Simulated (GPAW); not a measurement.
Pb:

```xyz
2
Lattice="3.4800 0.0000 0.0000 -1.7400 3.0138 0.0000 0.0000 0.0000 5.5900" Properties=species:S:1:pos:R:3 pbc="T T T"
Pb    1.7400    1.0046    4.1925
Pb    0.0000    2.0092    1.3975
```

This isn't the form of Pb at room conditions, which is fcc.

| Item | Value |
| --- | --- |
| Program | GPAW 26.7.0 |
| Task | relaxation of cell and atoms |
| Functional | PBEsol |
| Dispersion | D3(BJ) |
| Potentials or basis | PAW data sets generated in the run's folder for this functional |
| Cutoff | 600 eV |
| Basis | pw |
| k mesh | 7 × 7 × 4 |
| Occupations | fermi-dirac, width 0.05 eV |
| Spin | no spin polarisation |

At the start: pressure -2.1 GPa; volume 29.31 Å³/atom.

Question: Where does the relaxation end?

Answer: Over 7 steps the energy falls by 9.5 meV/atom and the volume is 28.14 Å³/atom (-4.0 %); space group P6_3/mmc (No. 194, to 0.05 Å).

Step by step:
```csv
step,energy change (eV),largest force (eV/Å),pressure (GPa),volume (Å³)
1,0.0000,0.0001,-2.14,58.63
2,-0.0064,0.0000,-1.74,58.14
3,-0.0185,0.0000,0.19,56.08
4,-0.0186,0.0000,0.05,56.22
5,-0.0187,0.0000,-0.02,56.28
6,-0.0189,0.0000,-0.06,56.32
7,-0.0190,0.0000,-0.03,56.29
```

Final structure:
```
Pb
1.0
     3.44742    0.00000    0.00000
    -1.72371    2.98555    0.00000
     0.00000    0.00000    5.46867
Pb
2
Cartesian
  1.7237 0.9952 4.1015
  0.0000 1.9904 1.3672
```

Caveat: the real-space grid changes only in steps as the cell moves; pairwise dispersion overbinds metals, which lowers pressure and volume.

The PBEsol+D3(BJ) cell relaxation behind this (2 atoms in its input) needed 87 s on one thread of Arm Neoverse V2. The host was shared with other jobs, which can slow a run.
